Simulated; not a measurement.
A (211) slab of ZrO₂ (Fm-3m (No. 225)), 11 planes, outer planes ZrO2 (top) and ZrO2 (bottom), with 33 atoms (Zr11O22) in a surface cell of A = 31.724 Å², as cut from the bulk:

```yaml
crystal:
  lattice:
    - [3.59877, 0.00000, 0.00000]
    - [0.00000, 8.81516, 0.00000]
    - [0.00000, 0.00000, 25.38877]
  atoms:
    - { symbol: Zr, position: [0.50000, 0.66667, 0.29541] }
    - { symbol: O, position: [0.50000, 0.41667, 0.29541] }
    - { symbol: O, position: [0.50000, 0.91667, 0.29541] }
    - { symbol: Zr, position: [0.00000, 0.33333, 0.33632] }
    - { symbol: O, position: [0.00000, 0.08333, 0.33632] }
    - { symbol: O, position: [0.00000, 0.58333, 0.33632] }
    - { symbol: Zr, position: [0.50000, 0.00000, 0.37724] }
    - { symbol: O, position: [0.50000, 0.75000, 0.37724] }
    - { symbol: O, position: [0.50000, 0.25000, 0.37724] }
    - { symbol: Zr, position: [0.00000, 0.66667, 0.41816] }
    - { symbol: O, position: [0.00000, 0.41667, 0.41816] }
    - { symbol: O, position: [0.00000, 0.91667, 0.41816] }
    - { symbol: Zr, position: [0.50000, 0.33333, 0.45908] }
    - { symbol: O, position: [0.50000, 0.08333, 0.45908] }
    - { symbol: O, position: [0.50000, 0.58333, 0.45908] }
    - { symbol: Zr, position: [0.00000, 0.00000, 0.50000] }
    - { symbol: O, position: [0.00000, 0.75000, 0.50000] }
    - { symbol: O, position: [0.00000, 0.25000, 0.50000] }
    - { symbol: Zr, position: [0.50000, 0.66667, 0.54092] }
    - { symbol: O, position: [0.50000, 0.41667, 0.54092] }
    - { symbol: O, position: [0.50000, 0.91667, 0.54092] }
    - { symbol: Zr, position: [0.00000, 0.33333, 0.58184] }
    - { symbol: O, position: [0.00000, 0.08333, 0.58184] }
    - { symbol: O, position: [0.00000, 0.58333, 0.58184] }
    - { symbol: Zr, position: [0.50000, 0.00000, 0.62276] }
    - { symbol: O, position: [0.50000, 0.75000, 0.62276] }
    - { symbol: O, position: [0.50000, 0.25000, 0.62276] }
    - { symbol: Zr, position: [0.00000, 0.66667, 0.66368] }
    - { symbol: O, position: [0.00000, 0.41667, 0.66368] }
    - { symbol: O, position: [0.00000, 0.91667, 0.66368] }
    - { symbol: Zr, position: [0.50000, 0.33333, 0.70459] }
    - { symbol: O, position: [0.50000, 0.08333, 0.70459] }
    - { symbol: O, position: [0.50000, 0.58333, 0.70459] }
```

Method: DFT r2SCAN, scalar-relativistic, plane waves, PAW. Cutoff 500 eV; k points 7×3×1 on the computed 33-atom cell (Γ-centred); Gaussian smearing, width 0.05 eV; no spin polarisation.

Against the same 33 atoms in the bulk, the slab as cut lies 12.967 eV higher and the relaxed slab 6.891 eV higher.

**Question.** Work out the surface energy before and after relaxation.

**Answer.** The slab has two faces, so γ = (E_slab − N·E_bulk)/(2A), the mean of both. As cut: 12.967/(2 × 31.724) = 0.2044 eV/Å², and 1 eV/Å² = 16.02 J/m², so γ = 3.27 J/m². Relaxed: 6.891/(2 × 31.724) = 0.1086 eV/Å² = 1.74 J/m². Relaxation recovers 47 % of the cost of cutting.

**Question.** What is the ideal work of this cut, per area?

**Answer.** Griffith's ideal work is 2γ: 6.55 J/m² if the new faces stay rigid, 3.48 J/m² if they relax. One thickness was run, 11 planes, so γ can still shift with it.

The reference crystal is the fluorite-type form of ZrO2, which isn't its usual structure.

Relaxation lowers the surface energy from 3.27 to 1.74 J/m², so the rigid cut is a poor guide to the energy of the finished face. Every plane parallel to this face has the composition ZrO2, so the cut leaves no polar stacking to compensate. The cost comes mainly from severed Zr–O bonds and the lost Madelung stabilisation of ions on an open, stepped face. Surface ions probably recover part of it by moving to shorten and strengthen their remaining bonds.

The size of the gain need not be a surface effect alone. Cubic zirconia is unstable at low temperature against oxygen displacements towards the tetragonal form, and cutting the crystal can trigger them. If the slab interior has distorted in this way, the 6.891 eV mixes surface energy with a bulk transformation energy that grows with thickness, and the relaxed value would understate the cost of a truly cubic surface. The energies alone can't separate the two contributions; the relaxed oxygen positions in the middle planes would.

Wall time of the runs, where recorded: r2SCAN cell relaxation (3 atoms), 12 s on one thread of Arm Neoverse V1; r2SCAN single point (33 atoms), 32 s on 4 threads of AMD EPYC 9R45 (Zen 5); r2SCAN relaxation (33 atoms), 4 min on 4 threads of AMD EPYC 9R45 (Zen 5). Launch command of the longest: `dft run input.yaml --threads 4 --pin off --max-ram 10240MiB --backend cpu --events-out ev --progress --plain --runs-dir out`. The times give a sense of scale, and aren't a controlled comparison. The hosts were shared with other jobs. The program was a development build.
